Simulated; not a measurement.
**GaFe3 under changes of volume**

One of the cells (12.674 Å³/atom); the others are scaled copies at fixed shape and fractional positions:

```xyz
4
Lattice="3.7010 0.0000 0.0000 0.0000 3.7010 0.0000 0.0000 0.0000 3.7010" Properties=species:S:1:pos:R:3 pbc="T T T"
Ga    0.0000    0.0000    0.0000
Fe    1.8505    1.8505    0.0000
Fe    1.8505    0.0000    1.8505
Fe    0.0000    1.8505    1.8505
```

| Property | Result |
| --- | --- |
| Program | unnamed code |
| Functional | PBE |
| Potentials or basis | built-in PAW |
| Cutoff | 420 eV (not typed: the program's choice for these potentials) |
| k mesh | 7 × 7 × 7 |
| Occupations | fermi-dirac, width 0.05 eV |
| Spin | collinear spin, ferromagnetic start |
| Starting moments | [0.0, 3.0, 3.0, 3.0] μB |

```csv
volume (Å³/atom),energy over the lowest point (meV/atom),pressure (GPa),moment (μB per cell)
11.913,?,?,?
12.167,0.00,0.6,6.97
12.420,1.81,-2.9,7.00
12.674,8.87,-5.9,7.03
12.927,20.55,-8.7,7.07
13.180,36.27,-11.0,7.11
13.434,55.42,-13.1,7.16
```

**Question.** What does the run at 11.913 Å³/atom give?

**Answer.** Energy over the lowest point 4.07 meV/atom; pressure 4.4 GPa; moment 6.92 μB per cell.

Worked out: A Birch-Murnaghan fit of order 3 (a polynomial in V^(-2/3)) to the other rows has its minimum at 12.21 Å³/atom with B0 = V·E''(V) = 181 GPa and B' = 5.8. It gives 4.36 meV/atom at 11.913 Å³/atom, against the run's 4.07, and -dE/dV = 4.9 GPa, against 4.4. A parabola through the other rows of the moment, of slope 0.0798 μB per Å³/atom there, extrapolates to 6.95 μB, against the run's 6.92.

Energies are extrapolated to zero smearing.

Timing: 7 timed runs behind this (PBE single point; inputs of 4 atoms) took 3.5 to 4 s of wall time each (median 3.7 s), on 2 threads of Arm Neoverse V2. Launch command: `dft run input.yaml --threads 2 --pin off --max-ram 5120MiB --backend cpu --events-out ev --progress --plain --runs-dir out`. The hosts were shared, so the times are rough. The program was a development build.
